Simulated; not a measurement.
CuSe: which input changes reach the field gradients?

Cell: a Materials Project structure (computed, not necessarily an observed phase), atoms as given.

```cif
data_CuSe
_symmetry_space_group_name_H-M 'P6_3/mmc'
_symmetry_Int_Tables_number 194
_cell_length_a 4.0208
_cell_length_b 4.0208
_cell_length_c 17.4846
_cell_angle_alpha 90.000
_cell_angle_beta 90.000
_cell_angle_gamma 120.000
loop_
_atom_site_label
_atom_site_type_symbol
_atom_site_symmetry_multiplicity
_atom_site_Wyckoff_symbol
_atom_site_fract_x
_atom_site_fract_y
_atom_site_fract_z
Cu1 Cu 2 d 0.6667 0.3333 0.2500
Cu3 Cu 4 f 0.6667 0.3333 0.6077
Se7 Se 2 c 0.6667 0.3333 0.7500
Se9 Se 4 e 0.0000 0.0000 0.5695
```

One atom of each set is listed.

Reference run. Method: Kohn–Sham DFT, PBE, plane waves and PAW, scalar-relativistic, collinear spin, 420 eV cutoff, Γ-centred 10×10×2 k-points, Fermi–Dirac smearing 0.05 eV. Start moments as typed (μB): 1 on each Cu, none on the rest.

It gives V_zz (10²¹ V/m²) Se9 39.1 (η 0.00), Cu1 3.16 (η 0.00), among others. Each of these runs changes the input as listed (caps on SCF iterations aside):

A. scf.lower_state_search: not typed → standard; hamiltonian.hubbard: not typed → {sites: [{species: Cu, l: d, u_eff: 8.0}], double_counting: fll}
B. scf.occupations.method: fermi_dirac → methfessel_paxton; scf.occupations.width: 0.05 → 0.1; hamiltonian.dispersion: not typed → d3bjatm
C. accuracy: not typed → low; kpoints.mp_grid.shift: not typed → [0.5, 0.5, 0.5]

Q: How does each run end, and how far do the gradients move?

A: 

```json
{"run": "A", "Se9 V_zz (η)": "41.9 (0.00)", "Cu1 V_zz (η)": "6.11 (0.00)", "largest change of a gradient tensor, all atoms": "3.28", "note": "converged"}
{"run": "B", "Se9 V_zz (η)": "39.1 (0.00)", "Cu1 V_zz (η)": "3.19 (0.00)", "largest change of a gradient tensor, all atoms": "0.03", "note": "converged"}
{"run": "C", "Se9 V_zz (η)": "39.3 (0.00)", "Cu1 V_zz (η)": "3.13 (0.01)", "largest change of a gradient tensor, all atoms": "0.21", "note": "converged; the mesh lowers the symmetry"}
```

Run A moves them most, on Se7 (V_zz from 1.07 to -2.21).

In run A the shift comes from hamiltonian.hubbard: the other keys steer the path to self-consistency or leave the density as it is.

In run B the shift comes from scf.occupations: the other keys steer the path to self-consistency or leave the density as it is.

Run C changes accuracy, kpoints.mp_grid.shift together, so the table can't tell their shares apart.

On the reference run: With no gap above 0.1 eV, as in a metal, the gradients can converge slowly in k. The start moments die out, and the run ends without spin.

Timing: 4 timed runs behind this (inputs of 12 atoms) took 71 to 92 s of wall time each, on 4 threads of Arm Neoverse V1. Launch command: `dft run input.yaml --threads 4 --pin off --max-ram 8192MiB --backend cpu --events-out ev --progress --plain --runs-dir out`. The hosts were shared, and the program was a development build.
